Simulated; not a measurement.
**MoPt2 under changes of volume**

One of the cells (14.771 Å³/atom); the others are scaled copies at fixed shape and fractional positions:

```
Pt Mo
1.0
    -1.37400    1.95750    4.11900
     1.37400   -1.95750    4.11900
     1.37400    1.95750   -4.11900
Pt Mo
2 1
Direct
  0.35300 0.35300 0.00000
  0.64700 0.64700 0.00000
  0.00000 0.00000 0.00000
```

- Program: an electronic-structure code
- Functional: PBEsol
- Potentials or basis: built-in PAW
- Cutoff: 420 eV (not typed: the program's choice for these potentials)
- k mesh: 12 × 12 × 12
- Occupations: fermi-dirac, width 0.05 eV
- Spin: no spin polarisation

| volume (Å³/atom) | energy over the lowest point (meV/atom) | pressure (GPa) | largest force (eV/Å) |
| --- | --- | --- | --- |
| 13.885 | 145.16 | 36.0 | 6.269 |
| 14.180 | 87.50 | 26.8 | 5.793 |
| 14.476 | 45.79 | 18.7 | 5.349 |
| 14.771 | 18.30 | 11.4 | 4.934 |
| 15.067 | ? | ? | ? |
| 15.362 | 0.00 | -0.9 | 4.184 |
| 15.658 | 6.59 | -6.1 | 3.844 |

Problem. What does the run at 15.067 Å³/atom give?

Solution. Energy over the lowest point 3.49 meV/atom; pressure 4.9 GPa; largest force 4.546 eV/Å.

Worked out: A Birch-Murnaghan fit of order 3 (a polynomial in V^(-2/3)) to the other rows has its minimum at 15.31 Å³/atom with B0 = V·E''(V) = 288 GPa and B' = 5.0 at fixed shape and positions, which overstates the stiffness. It gives 3.49 meV/atom at 15.067 Å³/atom, against the run's 3.49, and -dE/dV = 4.8 GPa, against 4.9.

Energies are extrapolated to zero smearing.

Caveats: the PAW data sets come from PBE, with cores solved anew for the run's functional, which leaves a small shift of forces and pressure; forces of over 1 eV/Å show positions far from the minimum, so gaps and moduli don't describe the material at rest.

Time and hardware: 7 timed runs behind this (PBEsol single point; inputs of 3 atoms) took 8.7 to 15 s of wall time each (median 9.2 s), on one thread of Intel Xeon at 2.3 GHz. Launch command: `dft run input.yaml --threads 1 --pin off --max-ram 3584MiB --backend cpu --events-out ev --progress --plain --runs-dir out`. The hosts were shared, so the times are rough. The program was a development build.
